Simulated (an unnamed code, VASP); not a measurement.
## Two plane-wave programs on C3N4

File INCAR:

```
SYSTEM = C3N4
PREC = Accurate
ENCUT = 520
EDIFF = 1E-7
ISMEAR = -1
SIGMA = 0.05
LREAL = .False.
LASPH = .True.
NELM = 60
ALGO = Normal
ISIF = 2
LWAVE = .False.
LCHARG = .False.
GGA = PE
NBANDS = 25
```

The input KPOINTS:

```
regular mesh
0
Gamma
  8 8 8
  0 0 0
```

The input POSCAR:

```
C3N4
1.0
    3.4796581506      0.0000000000      0.0000000000
    0.0000000000      3.4796581506      0.0000000000
    0.0000000000      0.0000000000      3.4796581506
N C
4 3
Direct
    0.7543130000      0.2456870000      0.2456870000
    0.2456870000      0.7543130000      0.2456870000
    0.7543130000      0.7543130000      0.7543130000
    0.2456870000      0.2456870000      0.7543130000
    0.0000000000      0.5000000000      0.0000000000
    0.5000000000      0.0000000000      0.0000000000
    0.0000000000      0.0000000000      0.5000000000
```

input.yaml

```yaml
crystal:
  lattice:
    - [3.4796581506, 0.0, 0.0]
    - [0.0, 3.4796581506, 0.0]
    - [0.0, 0.0, 3.4796581506]
  atoms:
    - { symbol: "N", position: [0.754313, 0.245687, 0.245687] }
    - { symbol: "N", position: [0.245687, 0.754313, 0.245687] }
    - { symbol: "N", position: [0.754313, 0.754313, 0.754313] }
    - { symbol: "N", position: [0.245687, 0.245687, 0.754313] }
    - { symbol: C, position: [0.0, 0.5, 0.0] }
    - { symbol: C, position: [0.5, 0.0, 0.0] }
    - { symbol: C, position: [0.0, 0.0, 0.5] }
hamiltonian:
  xc: pbe
  pseudopotentials: { kind: paw }
kpoints:
  mp_grid: { grid: [8, 8, 8] }
scf:
  occupations: { method: fermi_dirac, width: 0.05 }
output:
  forces: true
  stress: true
  eigenvalues: true
```

Change from the starting cell: volume scaled by 1.02.

Alike in both runs: task single point; functional PBE; k mesh 8 × 8 × 8; occupations fermi-dirac, width 0.05 eV; no spin polarisation.

|  | VASP | unnamed code |
| --- | --- | --- |
| version | VASP 6.6.1 | unnamed code |
| potentials or method | VASP PAW PBE potentials, release 64 (N, C) | unnamed-code PAW |
| plane-wave cutoff (eV) | 520 | 420 |
| valence electrons in the cell | 32 | 32 |

VASP gave:

| Property | Result |
| --- | --- |
| gap on the k mesh at the Fermi level (eV) | 2.46 |
| least direct gap on the mesh (eV) | 2.46 |
| pressure (GPa) | -7.8 |
| rms of the force components (eV/Å) | 0.054 |

Task: Which values does the unnamed code return?

Result: gap on the k mesh at the Fermi level (eV): 2.47; least direct gap on the mesh (eV): 2.47; pressure (GPa): -8.4; rms of the force components (eV/Å): 0.056.

Atom by atom the forces differ by 0.002 eV/Å (rms over components).

Caveats: the pressure holds a Pulay correction of +1.3 GPa for the finite cutoff (unnamed code). A k mesh can miss the band edges.

Cost of the runs:

|  | VASP | unnamed code |
| --- | --- | --- |
| wall time | not given | 0.93 s |
| run on | 1 core | 4 threads |
| processor | AMD EPYC 9R45 (Zen 5) | Arm Neoverse V1 |
| launch command | `mpirun -np 1 vasp_std > vasp.out` | `dft run input.yaml --threads 4 --pin off --max-ram 10240MiB --backend cpu --events-out ev --progress --plain --runs-dir out` |

Each time is that of a single run on a shared host, so it is rough. A run may also have computed things that aren't shown. The unnamed code was a development build.
